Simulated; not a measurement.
# KMgSb: energy from the work of forces and stress

```xyz
6
Lattice="4.8120 0.0000 0.0000 0.0000 4.8120 0.0000 0.0000 0.0000 8.2020" Properties=species:S:1:pos:R:3 pbc="T T T"
K     2.4060    0.0000    5.2952
K     0.0000    2.4060    2.9068
Mg    0.0000    0.0000    0.0000
Mg    2.4060    2.4060    0.0000
Sb    2.4060    0.0000    1.6412
Sb    0.0000    2.4060    6.5608
```

Computed with an electronic-structure code, DFT PBE, scalar-relativistic, plane waves, PAW.

Cutoff 420 eV; k points 6×6×4 on the computed 6-atom cell (Γ-centred); Gaussian smearing, width 0.02 eV; no spin polarisation.

At the start the stress (GPa, compression positive, xx yy zz yz xz xy) is 0.73 0.73 0.92 0.00 0.00 0.00 and the forces (eV/Å) are K1 (0.00, 0.00, 0.04); K2 (0.00, 0.00, -0.04); Mg3 (0.00, 0.00, 0.00); Mg4 (0.00, 0.00, 0.00); Sb5 (0.00, 0.00, 0.15); Sb6 (0.00, 0.00, -0.15). Each variant moves atoms by u and then strains the cell by ε, so an atom ends at (r + u)(1 + ε); shears are tensor components, each standing twice in ε. The starting volume is 189.92 Å³.

Variant 1: strain (xx yy zz yz xz xy, %) 3.81 3.81 0.81 0.00 0.00 0.00, moves (Å) K1 (0.000, 0.000, -0.047); K2 (0.000, 0.000, 0.047); Sb5 (0.000, 0.000, -0.021); Sb6 (0.000, 0.000, 0.021). There the stress is -1.70 -1.70 -0.65 0.00 0.00 0.00 GPa and the forces (eV/Å) are K1 (0.00, 0.00, 0.17); K2 (0.00, 0.00, -0.17); Mg3 (0.00, 0.00, 0.00); Mg4 (0.00, 0.00, 0.00); Sb5 (0.00, 0.00, -0.05); Sb6 (0.00, 0.00, 0.05).

Variant 2: strain (xx yy zz yz xz xy, %) 3.54 4.54 5.54 0.27 -0.19 0.69, moves (Å) K1 (0.073, -0.034, -0.009); K2 (0.068, -0.044, -0.020); Mg3 (-0.006, 0.058, -0.066); Mg4 (-0.022, -0.183, -0.129); Sb5 (-0.029, 0.045, 0.149); Sb6 (-0.085, 0.158, 0.075). There the stress is -1.96 -2.00 -2.34 0.42 -0.12 -0.23 GPa and the forces (eV/Å) are K1 (-0.09, 0.06, -0.01); K2 (-0.09, 0.09, -0.17); Mg3 (-0.01, 0.00, 0.72); Mg4 (-0.12, 0.32, 0.74); Sb5 (0.07, -0.06, -1.05); Sb6 (0.25, -0.40, -0.23).

Variant 3: strain (xx yy zz yz xz xy, %) -2.20 -1.33 -1.96 0.40 0.32 0.25, moves (Å) K1 (0.105, -0.060, -0.072); K2 (0.023, -0.127, 0.066); Mg3 (-0.036, 0.063, 0.125); Mg4 (0.125, -0.023, -0.127); Sb5 (-0.156, 0.081, -0.026); Sb6 (-0.062, 0.066, 0.034). There the stress is 4.70 2.44 3.43 -0.33 -0.27 -0.34 GPa and the forces (eV/Å) are K1 (-0.20, 0.12, 0.10); K2 (-0.14, 0.28, -0.06); Mg3 (-0.35, -0.17, -0.57); Mg4 (-1.17, 0.29, 0.73); Sb5 (0.80, -0.44, 0.61); Sb6 (1.07, -0.08, -0.80).

Variant 4: strain (xx yy zz yz xz xy, %) -6.29 -6.29 2.71 0.00 0.00 0.00, moves (Å) K1 (0.000, 0.000, 0.045); K2 (0.000, 0.000, -0.045); Sb5 (0.000, 0.000, 0.167); Sb6 (0.000, 0.000, -0.167). There the stress is 5.45 5.45 0.65 0.00 0.00 0.00 GPa and the forces (eV/Å) are K1 (0.00, 0.00, -0.25); K2 (0.00, 0.00, 0.25); Mg3 (0.00, 0.00, 0.00); Mg4 (0.00, 0.00, 0.00); Sb5 (0.00, 0.00, -0.70); Sb6 (0.00, 0.00, 0.70).

Q: Estimate each change of free energy from forces and stresses by the trapezoid rule along the path (r + tu)(1 + tε), t from 0 to 1, and compare with the computed change.

A: The derivative of the energy along the path is −F·u(1 + tε) for the atoms and −V σ(1 + tε)⁻¹ : ε for the cell, with F, σ and V taken at t (σ positive in compression; 1 eV/Å³ = 160.2 GPa). Averaging t = 0 and t = 1 gives, in meV per atom:
| variant | work on atoms | work on cell | sum | computed |
| --- | --- | --- | --- | --- |
| 1 | 1.9 | 7.7 | 9.7 | 10.8 |
| 2 | 40.8 | 20.4 | 61.2 | 72.7 |
| 3 | 55.7 | 24.3 | 80.0 | 72.5 |
| 4 | 17.8 | 70.3 | 88.0 | 77.5 |

The rule is exact for a quadratic energy surface and overshoots a term ct³ by c/2, so the difference between the last two columns measures the net anharmonic part along the path (terms of opposite sign can cancel, and the finite basis adds a little): 10 to 16 % here. The largest difference belongs to a path far outside the harmonic range.

Cost: 5 timed runs behind this (PBE single point; inputs of 6 atoms) took 16 to 75 s of wall time each (median 21 s), on one thread (processor not recorded). Launch command: `dft run input.yaml --threads 1 --pin off --max-ram 1331MiB --backend cpu --events-out ev --progress --plain --runs-dir out`. The program was a development build.
